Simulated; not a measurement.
**AlCu3: a faulty run and its cure**

Intended: AlCu3, PBE, plane waves and PAW. The input:

```yaml
crystal:
  lattice:
    - [4.1725144, 0.0, 0.0]
    - [0.0, 5.10701746, 0.0]
    - [0.0, 0.0, 4.51171531]
  atoms:
    - { symbol: Al, position: [0.0, 0.0, 0.66111] }
    - { symbol: Al, position: [0.5, 0.5, 0.33889] }
    - { symbol: Cu, position: [0.0, 0.5, 0.66267495] }
    - { symbol: Cu, position: [0.5, 0.0, 0.33732505] }
    - { symbol: Cu, position: [0.0, 0.25094031, 0.16006468] }
    - { symbol: Cu, position: [0.0, 0.74905969, 0.16006468] }
    - { symbol: Cu, position: [0.5, 0.24905969, 0.83993532] }
    - { symbol: Cu, position: [0.5, 0.75094031, 0.83993532] }
basis:
  ecutwfc: 420
kpoints:
  mp_grid: { grid: [8, 8, 8] }
hamiltonian:
  xc: pbe
scf:
  occupations: { method: gaussian, width: 0.1 }
  max_iter: 2
  convergence: { accept_max_iter: true }
  initial_density: { chi_scale: 0, normalization: atom }
output:
  forces: true
  stress: true
  eigenvalues: true
```

Command:

```bash
dft run input.yaml --threads 2 --pin off --max-ram 5120MiB --backend cpu --events-out ev --progress --plain --runs-dir out
```

Output, shortened (HF is the Harris–Foulkes energy, dr2 the density residual in eV):

```text
Warning: output.stress: scf.convergence.accept_max_iter lets an SCF close with its threshold on dr2 unmet. What such a close leaves in the stress no threshold then bounds, and a free energy that looks settled does not show it. To mend it, remove scf.convergence.accept_max_iter
Pseudopotential: Al, paw, valence charge 3, recommended cutoff 420 eV (normal)
Pseudopotential: Cu, paw, valence charge 19, recommended cutoff 420 eV (normal)
Crystal: 8 atoms, lattice volume = 96.141 Å³
Basis set: ecut = 420 eV, 1875 PW (Γ), exchange–correlation on 60×72×64 points (8 copies of the dense FFT grid, shifted against one another)
Bands: 72, of which v1, the nominal top of the filled ones, is band 60 counted from 1 (59 counted from 0)
Symmetry: 8 space group operations
Space group: Pmmn (ITA 59), of the structure as read, at distance tolerance 4.6e-5 Å
k-points: 125 of 512
Initial density: superposition of atomic densities
SCF iter   1: HF=-40836.213719 eV  Δρ=2.91e-1  dr2=5.43e1
SCF iter   2: F=-40825.389022 eV  HF=-40829.144259 eV  Δρ=8.02e-2  dr2=5.61e0
stopped at the declared iteration budget: scf.max_iter = 2 spent with dr2 = 5.6e0 eV against the standard gate 1.0e-7 eV (scf.convergence.accept_max_iter; the run is reported unconverged — every observable carries the unconverged density's error)
SCF 1 stopped at its iteration budget after 2 iterations (unconverged): F = -40825.389022 eV  dr2 = 5.61e0
SCF stopped at the declared iteration budget after 2 iterations (unconverged)
Free energy (F): -40825.389022 eV
E sigma→0 (E₀):  -40825.382025 eV
Entropy (-TS):   -0.013994 eV (-1.749 meV/atom)
Fermi energy:    15.826723 eV
--- Forces (eV/Å), atoms counted from 1 ---
  atom   1  Al    -0.00000000     0.00000000    -0.01663275
  atom   2  Al     0.00000000     0.00000000     0.01663275
  atom   3  Cu     0.00000000     0.00000000    -0.18166659
  atom   4  Cu    -0.00000000     0.00000000     0.18166659
  atom   5  Cu    -0.00000000     0.02059928     0.17836889
  atom   6  Cu     0.00000000    -0.02059928     0.17836889
  atom   7  Cu     0.00000000    -0.02059928    -0.17836889
  atom   8  Cu    -0.00000000     0.02059928    -0.17836889
--- Stress (GPa, compression-positive) ---
        4.017904       0.000000       0.000000
        0.000000       3.718848      -0.000000
        0.000000      -0.000000       2.650196
  P = ⅓ Tr σ = 3.4623 GPa (34.623 kbar)
```

Task: What is wrong, and how is it cured?

Result: The fault is an unconverged density accepted at the iteration limit. The numbers come from a density that isn't self-consistent. The cure is a higher limit and no acceptance.

Fix (which also takes the starting density of the reference run):

```diff
 scf:
-  max_iter: 2
-  convergence: { accept_max_iter: true }
-  initial_density: { chi_scale: 0, normalization: atom }
```

With the mended input the run converges and gives a pressure of 5.79 GPa, a largest force of 0.060 eV/Å, no gap.

The mended run took 44 s on 2 threads of AMD EPYC (Zen 3) (shared host), peak memory 0.83 GiB.